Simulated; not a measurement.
# MgBi2O6: ²⁰⁹Bi nuclear quadrupole resonance

Cell: a computed structure from the Materials Project (it need not be an observed phase), atoms as given.

Space group P4_2/mnm (No. 136); a = 4.8547, c = 9.8148 Å.

```
site  Wyckoff  site symmetry       x       y       z
  Mg       2a           m.mm  0.0000  0.0000  0.0000
  Bi       4e           2.mm  0.5000  0.5000  0.8332
  O7       8j            ..m  0.6918  0.6918  0.6648
 O13       4f           m.2m  0.3023  0.3023  0.0000
```

One atom of each set is listed.

Method: Kohn–Sham DFT, PBE, plane waves and PAW, scalar-relativistic, 420 eV cutoff, Γ-centred 7×7×4 k-points, Fermi–Dirac smearing 0.05 eV.

²⁰⁹Bi: I = 9/2, Q = -516.0 mb (year-2017 value). Static lattice, zero field.

(1) Predict the zero-field ²⁰⁹Bi lines of each site.

## Answers

(1) For I = 9/2 and η = 0 the lines are |C_Q|/24 times 1, 2, 3 and 4; η shifts the lowest up most. At large η the states mix, and weaker lines appear at sums of the main ones; lines under 5 % of the strongest are left out.

```
site  atoms  V_zz (10²¹ V/m²)  C_Q (MHz)     η        line frequencies (MHz)
  Bi      4             11.02       -138  0.95  13.7, 14.5, 20.2, 21.2, 28.2
```

At this cell the principal stresses reach 5 GPa in size with PBE, which can matter for small gradients. The run finds no gap above 0.1 eV (a metal, or nearly one), so the gradients can move by 10 % or more with the k-mesh. Spin–orbit coupling is left out, which by the program's warning shifts gradients at and beside heavy atoms such as Bi by some per cent, and by up to a factor of two. Newer work puts Q(²⁰⁹Bi) near −420 mb, which would lower these couplings by about a fifth. Semilocal functionals make gaps too small and can close them, so the real compound need not be a metal.

Cost: the run behind this (18 atoms in its input) took 30 s (wall time) on one thread of AMD EPYC 9R14 (Zen 4). The command was `dft run input.yaml --threads 1 --pin off --max-ram 2560MiB --backend cpu --events-out ev --progress --plain --runs-dir out`. The host was shared, so the time is rough. The program was a development build.
